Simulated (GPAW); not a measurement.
# B2W (P6/mmm) in GPAW: single point with PBE

Aim: the single point of B2W with PBE.

All numbers are computed with GPAW 26.7.0; they aren't measurements. Logs are shortened: lines on timing, memory, paths and dates and some standing lists are left out, and cuts for length are marked. The log counts tension as positive stress, the text compression.

### 1 The structure

The structure is hexagonal, space group P6/mmm (No. 191). Conventional cell: a = 3.020 Å, b = 3.020 Å, c = 3.050 Å, α = 90.00°, β = 90.00°, γ = 120.00°. W (site symmetry 6/mmm) has 12 B at 2.32 Å as nearest neighbours. B (site symmetry -6m2) is surrounded by 3 B at 1.74 Å.

### 2 Single point, PBE

Input file run.py:

```python
from ase.dft.bandgap import bandgap
from ase.io import read, write
from ase.units import GPa
from gpaw import GPAW, PW

atoms = read('POSCAR')

calc = GPAW(mode=PW(800),
            xc='PBE',
            kpts={'size': (10, 10, 9), 'gamma': True},
            occupations={'name': 'methfessel-paxton', 'order': 0, 'width': 0.05},
            nbands=21,
            convergence={'density': 1e-05, 'energy': 1e-05},
            maxiter=150,
            txt='gpaw.txt')
atoms.calc = calc
energy = atoms.get_potential_energy()
forces = atoms.get_forces()
stress = atoms.get_stress()
calc.write('gs.gpw')
write('result.traj', atoms)
print(f'Energy: {energy:.6f} eV')
print('Forces (eV/A):')
print(forces.round(4))
print('Stress (GPa):', (stress / GPa).round(3))
print('Fermi level:', round(calc.get_fermi_level(), 4), 'eV')
print(f'Gap: {bandgap(calc)[0]:.4f} eV, direct: {bandgap(calc, direct=True)[0]:.4f} eV')
```

Input file POSCAR:

```
B2W
1.0
    3.0200000000      0.0000000000      0.0000000000
   -1.5100000000      2.6153967194      0.0000000000
    0.0000000000      0.0000000000      3.0500000000
W B
1 2
Direct
    0.0000000000      0.0000000000      0.0000000000
    0.6666666667      0.3333333333      0.5000000000
    0.3333333333      0.6666666667      0.5000000000
```

Potentials or basis: GPAW PAW data sets (gpaw-data 1.2.1), pw.

Launch:

```console
OMP_NUM_THREADS=1 python run.py
```

gpaw.txt:

```text
__  _  _
 | _ |_)|_||  |
 |__||  | ||/\| - 26.7.0

Input parameters:
  mode=PW(ecut=800.0),
  convergence={'density': 1e-05, 'energy': 1e-05},
  kpts=MonkhorstPack(size=(10, 10, 9), gamma=True),
  maxiter=150,
  nbands=21,
  occupations=Occupations(name='methfessel-paxton', order=0, width=0.05),
  xc=XC(name='PBE')

Diagonalizing LCAO Hamiltonian
Converting LCAO to pw mode

         B
            B

       W

Atoms  # Å, Bohr magnetons
|   | symbol |         x |        y |        z |    initial magnetic moments |
|---|--------|-----------|----------|----------|-----------------------------|
| 0 |      W |  0.000000 | 0.000000 | 0.000000 | ( 0.0000,  0.0000,  0.0000) |
| 1 |      B |  1.510000 | 0.871799 | 1.525000 | ( 0.0000,  0.0000,  0.0000) |
| 2 |      B | -0.000000 | 1.743598 | 1.525000 | ( 0.0000,  0.0000,  0.0000) |

Unit cell  # Å
| periodic |         x |        y |        z |  lengths |     angles |
|----------|-----------|----------|----------|----------|------------|
|      yes |  3.020000 | 0.000000 | 0.000000 | 3.020000 |  90.000000 |
|      yes | -1.510000 | 2.615397 | 0.000000 | 3.020000 |  90.000000 |
|      yes |  0.000000 | 0.000000 | 3.050000 | 3.050000 | 120.000000 |

Number of symmetries: 24
Symmetry operations  # r_c * U_cc + t_c -> r_c
|    | kind |            matrix            |
|----|------|------------------------------|
|  0 |  σ   |  1, 1, 0,  0,-1, 0,  0, 0, 1 |
|  1 |  C2  |  1, 1, 0,  0,-1, 0,  0, 0,-1 |
|  2 |  C6  |  1, 1, 0, -1, 0, 0,  0, 0, 1 |
|  3 |  S6  |  1, 1, 0, -1, 0, 0,  0, 0,-1 |
|  4 |  E   |  1, 0, 0,  0, 1, 0,  0, 0, 1 |
|  5 |  σ   |  1, 0, 0,  0, 1, 0,  0, 0,-1 |
|  6 |  σ   |  1, 0, 0, -1,-1, 0,  0, 0, 1 |
|  7 |  C2  |  1, 0, 0, -1,-1, 0,  0, 0,-1 |
|  8 |  σ   |  0, 1, 0,  1, 0, 0,  0, 0, 1 |
|  9 |  C2  |  0, 1, 0,  1, 0, 0,  0, 0,-1 |
| 10 |  C3  |  0, 1, 0, -1,-1, 0,  0, 0, 1 |
| 11 |  S3  |  0, 1, 0, -1,-1, 0,  0, 0,-1 |
| 12 |  C6  |  0,-1, 0,  1, 1, 0,  0, 0, 1 |
| 13 |  S6  |  0,-1, 0,  1, 1, 0,  0, 0,-1 |
| 14 |  σ   |  0,-1, 0, -1, 0, 0,  0, 0, 1 |
| 15 |  C2  |  0,-1, 0, -1, 0, 0,  0, 0,-1 |
| 16 |  σ   | -1, 0, 0,  1, 1, 0,  0, 0, 1 |
| 17 |  C2  | -1, 0, 0,  1, 1, 0,  0, 0,-1 |
| 18 |  C2  | -1, 0, 0,  0,-1, 0,  0, 0, 1 |
| 19 |  i   | -1, 0, 0,  0,-1, 0,  0, 0,-1 |
| 20 |  C3  | -1,-1, 0,  1, 0, 0,  0, 0, 1 |
| 21 |  S3  | -1,-1, 0,  1, 0, 0,  0, 0,-1 |
| 22 |  σ   | -1,-1, 0,  0, 1, 0,  0, 0, 1 |
| 23 |  C2  | -1,-1, 0,  0, 1, 0,  0, 0,-1 |

BZ-sampling:
  Number of BZ points: 900
  Number of IBZ points: 70

  Monkhorst-Pack size: [10, 10, 9]
  Monkhorst-Pack shift: [0.05, 0.05, 0.0]

K-points  # in reciprocal-cell coordinates
|     |                                coordinates |     weight |
|-----|--------------------------------------------|------------|
|   0 | (  0.00000000,   0.00000000,   0.00000000) | 0.00111111 |
|   1 | (  0.00000000,   0.00000000,   0.11111111) | 0.00222222 |
|   2 | (  0.00000000,   0.00000000,   0.22222222) | 0.00222222 |
|   3 | (  0.00000000,   0.00000000,   0.33333333) | 0.00222222 |
|   4 | (  0.00000000,   0.00000000,   0.44444444) | 0.00222222 |
|   5 | (  0.10000000,   0.00000000,   0.00000000) | 0.00666667 |
|   6 | (  0.10000000,   0.00000000,   0.11111111) | 0.01333333 |
|   7 | (  0.10000000,   0.00000000,   0.22222222) | 0.01333333 |
|   8 | (  0.10000000,   0.00000000,   0.33333333) | 0.01333333 |
|   9 | (  0.10000000,   0.00000000,   0.44444444) | 0.01333333 |
| ... |                                            |            |
|  69 | (  0.50000000,   0.50000000,   0.44444444) | 0.00666667 |

Plane wave coefficients: 1250
Cutoff: 800.0 eV

Spin-components: 1 (collinear spins)
Bands:           21
Projectors:      16
Spin-degeneracy: 2
Datatype:        complex128

Parallelization:
  kpt:    1
  domain: 1
  band:   1

Density:
  Valence electrons: 20.0
  Components: 1
  Grid points: [20 20 20]
  Charge: 0.0  # |e|

Potential:
  Grid points: [20 20 20]

species:
  W:
    name:    Tungsten
    Z:       74.0
    valence: 14
    core:    60
    charge:  0.0  # [|e|]
    compensation charges:
      type: gauss
      rc: 0.40  # [Å]
      lmax: 2
    cutoffs:
      filter: 2.36  # [Å]
      core: 3.02  # [Å]
    projectors
    | kind |    occ | energy [eV] | rcut [Å] |
    |------|--------|-------------|----------|
    |   5s |  2.000 |     -78.830 |    1.344 |
    |   6s |  2.000 |      -5.697 |    1.344 |
    |   5p |  6.000 |     -43.233 |    1.355 |
    |   6p |  0.000 |      -1.367 |    1.355 |
    |   5d |  4.000 |      -4.494 |    1.228 |
    |    d |        |      22.717 |    1.228 |

    Using partial waves for W as LCAO basis

  B:
    name:    Boron
    Z:       5.0
    valence: 3
    core:    2
    charge:  0.0  # [|e|]
    compensation charges:
      type: gauss
      rc: 0.20  # [Å]
      lmax: 2
    cutoffs:
      filter: 1.14  # [Å]
      core: 1.38  # [Å]
    projectors
    | kind |    occ | energy [eV] | rcut [Å] |
    |------|--------|-------------|----------|
    |   2s |  2.000 |      -9.443 |    0.635 |
    |   2p |  1.000 |      -3.606 |    0.635 |
    |    s |        |      17.768 |    0.635 |
    |    p |        |      23.605 |    0.635 |
    |    d |        |       0.000 |    0.635 |

    Using partial waves for B as LCAO basis

Reference energy: -440110.650790  # eV

eigensolver:
  PPCG
  Converge bands: occupied
  niter=2

density mixing:
  MSR1-Mixer
  Pratt-step length: 0.05
  Maximum mixing coefficient: 0.75
  Old densities: 10
  SVD Regularization: 0.005
  Good broyden scale: 1.0
  Trust region scale: 1.0
  Backstep threshold: 4.0
  History deletion threshold: 6.0
  Fourier metric: weight=20.0, sigma=0.015

occupation numbers:
  Methfessel-Paxton:
    width: 0.0500  # eV
    order: 0

poisson solver:
  ecut: 6400.0  # eV

xc functional:
  name: PBE with 2 nearest neighbor stencil

convergence criteria:
- Maximum integral of absolute [dens]ity change: 1e-05 electrons / valence electron
- Maximum [total energy] change in last 3 cyles: 1e-05 eV / valence electron
- Maximum integral of absolute [eigenst]ate change: 4e-08 eV^2 / valence electron
maximum number of iterations: 150

SCF iterations
|iter     | |      energy | eigst |  dens |
|---------|-|-------------|-------|-------|
|iter:   1| |  -26.573292 | +0.21 |       |
|iter:   2| |  -26.077591 | -2.43 | -0.94 |
|iter:   3| |  -24.891607 | -1.46 | -1.01 |
|iter:   4| |  -24.906728 | -3.43 | -1.83 |
|iter:   5| |  -24.918561 | -3.64 | -2.10 |
|iter:   6| |  -24.918763 | -5.43 | -3.04 |
|iter:   7| |  -24.918786 | -6.37 | -3.57 |
|iter:   8| |  -24.918787c| -8.11c| -4.41 |
|iter:   9| |  -24.918787c| -8.15c| -4.93 |
|iter:  10| |  -24.918787c| -9.26c| -6.11c|

Converged in 10 steps
Energy contributions relative to reference atoms: (reference = -440110.650790)

Energy contributions:
  Kinetic:          40.883510
  Coulomb:         -34.004362
  Zero:              0.003568
  External:          0.000000
  Xc:              -31.800624
  Entropy:          -0.001757
  Spinorbit:         0.000000
  ----------------------------
  Free energy:     -24.919666
  Extrapolated:    -24.918787

dipole moment: (-5.593845, -9.688823, -11.298825)  # |e|*Ang

Fermi level: 17.166
Eigenvalues  # (at kpt = [0.000, 0.000, 0.000])
| band index |      eig [eV] | occ [0-2] |
|------------|---------------|-----------|
|          0 |       -57.774 |     2.000 |
|          1 |       -22.383 |     2.000 |
|          2 |       -22.120 |     2.000 |
|          3 |       -22.120 |     2.000 |
|          4 |         0.413 |     2.000 |
|          5 |        10.894 |     2.000 |
|          6 |        10.894 |     2.000 |
|          7 |        10.995 |     2.000 |
|          8 |        13.414 |     2.000 |
|          9 |        17.580 |     0.000 |
|         10 |        17.580 |     0.000 |
|         11 |        20.539 |     0.000 |
|         12 |        20.539 |     0.000 |
|         13 |        20.657 |     0.000 |
|         14 |        20.657 |     0.000 |
|         15 |        20.881 |     0.000 |
|         16 |        24.814 |     0.000 |
|        ... |               |           |
|         20 |        47.520 |     0.000 |

No gap
No difference between direct/indirect transitions

Forces  # eV/Ang
|        x |        y |       z |
|----------|----------|---------|
| -0.00000 |  0.00000 | 0.00000 |  # W    0
|  0.00000 |  0.00000 | 0.00000 |  # B    1
|  0.00000 | -0.00000 | 0.00000 |  # B    2

Stress tensor  # eV/Ang^3
|         x |         y |         z |
|-----------|-----------|-----------|
| -0.199968 | -0.000000 |  0.000000 |
| -0.000000 | -0.199968 |  0.000000 |
|  0.000000 |  0.000000 | -0.298854 |

# Writing to gs.gpw (mode='')
```

It took 27 s on 1 thread of Arm Neoverse V1, shared host; peak memory 0.18 GiB.

Results:

* Free energy: -24.9197 eV
* Pressure: 37.3 GPa
* Band gap on the k mesh: none (metal or under the smearing width)

Caveat: the pressure on the cell as given is tens of GPa.
